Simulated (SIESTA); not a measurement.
Crystal: KMnF3.

```
Mn K F
1.0
     4.18930    0.00000    0.00000
     0.00000    4.18930    0.00000
     0.00000    0.00000    4.18930
Mn K F
1 1 3
Direct
  0.00000 0.00000 0.00000
  0.50000 0.50000 0.50000
  0.00000 0.00000 0.50000
  0.00000 0.50000 0.00000
  0.50000 0.00000 0.00000
```

Base run:

```yaml
Program: SIESTA 5.4.2
Functional: PBEsol
Potentials_or_basis: PseudoDojo 0.4 standard (PBEsol files)
Basis: DZP (energy shift 0.003 Ry; two zetas on semicore shells; d shell added on K)
Grid_cutoff: 800 Ry
Energy_shift: 0.003 Ry
k_mesh: 6 × 6 × 6
Occupations: fermi-dirac, width 0.05 eV
Spin: collinear spin, ferromagnetic start
Starting_moments: "[4.0, 0.0, 0.0, 0.0, 0.0] μB"
```

Its results: band gap on the k mesh 1.34 eV, indirect (least direct gap 2.08 eV); pressure -0.6 GPa; net moment 5.00 μB per cell; site moments Mn +4.86; K -0.02; F +0.06 μB.

Problem. The run is repeated on the same cell with these changes: functional from PBEsol to LDA; potentials or basis from PseudoDojo 0.4 standard (PBEsol files) to PseudoDojo 0.4 standard (LDA files). What comes out?

Solution. Band gap on the k mesh 1.14 eV, indirect (least direct gap 1.71 eV); pressure -4.9 GPa; net moment 5.00 μB per cell; site moments Mn +4.81; K -0.02; F +0.07 μB.

Caveats: short orbitals over semicore shells can move pressures by several GPa; the basis of atomic orbitals isn't converged, which shifts pressures, moduli and gaps; a cell with one magnetic atom can't hold antiferromagnetic order, which such compounds often take.

Wall-clock times with 5 atoms in the input: LDA band structure, 2.3 min; PBEsol band structure, 2.3 min. They ran on one thread of Arm Neoverse V1. Launch command: `siesta < KMnF3.fdf > KMnF3.out 2>&1`. The times give a sense of scale, and aren't a controlled comparison. The hosts were shared with other jobs.
